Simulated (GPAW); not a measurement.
# LiO in GPAW: the effect of functional

Crystal: LiO.

```xyz
2
Lattice="2.6716 0.0000 0.0000 0.0000 2.6716 0.0000 0.0000 0.0000 2.1319" Properties=species:S:1:pos:R:3 pbc="T T T"
O     1.3358    1.3358    1.0659
Li    0.0000    0.0000    0.0000
```

The cell comes from a database or a generator and needn't be the stable form of this composition.

Alike in all runs:

- Program: GPAW 26.7.0
- Task: band structure
- Cutoff: 800 eV
- Basis: pw
- k mesh: 10 × 10 × 12
- Occupations: fermi-dirac, width 0.05 eV
- Spin: no spin polarisation

Task: One run gave: pressure -5.4 GPa. Which functional did it use?
A. r2SCAN
B. LDA
C. BLYP
D. PBEsol

Result: D.

```csv
functional,potentials or basis,pressure (GPa)
LDA,the program's PAW data sets (release 1.2.1) made for this functional,-8.7
PBEsol,PAW data sets generated in the run's folder for this functional,-5.4
BLYP,PAW data sets generated in the run's folder for this functional,0.7
r2SCAN,GPAW PAW data sets (gpaw-data 1.2.1),-3.8
```

Caveats: an odd number of electrons without spin polarisation forces a metal; a magnetic or distorted state may lie lower; the PAW data sets were made with another functional, which shifts forces and pressure a little (some runs).

Not every run made on this cell is shown here.

Wall time of the runs with 2 atoms in the input: BLYP band structure, 14 s; LDA band structure, 14 s; PBEsol band structure, 16 s; r2SCAN band structure, 40 s. They ran on one thread of Intel Xeon 6975P-C (Granite Rapids). The times give a sense of scale, and aren't a controlled comparison. The hosts were shared with other jobs, which can slow a run.
